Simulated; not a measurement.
Density of states of ZrH₂ (I4/mmm, a = 3.522 Å, b = 3.522 Å, c = 4.429 Å, α = 90.00°, β = 90.00°, γ = 90.00°), in states per eV and primitive cell, averaged over bins of 0.5 eV. Method: DFT r2SCAN, scalar-relativistic, plane waves, PAW.

Cutoff 500 eV; k points 16×16×16 on the computed 3-atom cell (Γ-centred); Gaussian smearing, width 0.10 eV; no spin polarisation.

The cell is relaxed at this level. The states (both spins) are summed by tetrahedra on a 24×24×24 mesh at the self-consistent density. Energies are bin centres; the table starts no lower than −8 eV and ends at 6 eV, or lower where the solved bands end.

It is a metal at this level.

```csv
E − E_F (eV),total,Zr 4d,H 1s,Zr 5s,Zr 4p
-7.80,0.74,0.21,0.36,0.13,0.02
-7.30,1.09,0.40,0.54,0.10,0.03
-6.80,0.88,0.33,0.46,0.05,0.03
-6.30,0.99,0.41,0.52,0.03,0.03
-5.80,1.56,0.54,0.93,0.03,0.06
-5.30,1.29,0.40,0.81,0.02,0.05
-4.80,0.31,0.12,0.18,0.00,0.01
-4.30,0.12,0.05,0.07,0.00,0.00
-3.80,0.07,0.03,0.03,0.00,0.00
-3.30,0.17,0.13,0.02,0.01,0.00
-2.80,0.37,0.32,0.02,0.01,0.00
-2.30,0.67,0.62,0.02,0.01,0.01
-1.80,0.70,0.65,0.01,0.01,0.00
-1.30,0.67,0.62,0.01,0.01,0.00
-0.80,0.72,0.68,0.01,0.01,0.00
-0.30,0.71,0.68,0.00,0.01,0.00
0.20,0.62,0.60,0.00,0.00,0.00
0.70,1.19,1.15,0.01,0.01,0.00
1.20,1.36,1.27,0.02,0.03,0.00
1.70,1.26,1.18,0.03,0.02,0.00
2.20,1.01,0.93,0.03,0.01,0.00
2.70,1.32,1.22,0.04,0.01,0.00
3.20,1.83,1.69,0.06,0.03,0.00
3.70,1.44,1.29,0.07,0.04,0.00
4.20,1.18,0.91,0.13,0.07,0.00
4.70,0.94,0.58,0.18,0.07,0.00
5.20,0.67,0.29,0.15,0.10,0.00
5.70,0.67,0.24,0.14,0.14,0.00
```

The columns after the total are the main Löwdin projections on the occupied valence shells of the potentials; 1 other is left out. The rest of the total lies in those, in shells that are empty in the free atom, which aren't projected, and between the atoms.

Cost: 1 run of about 1 core-minutes, on Arm Neoverse V1 (shared hosts).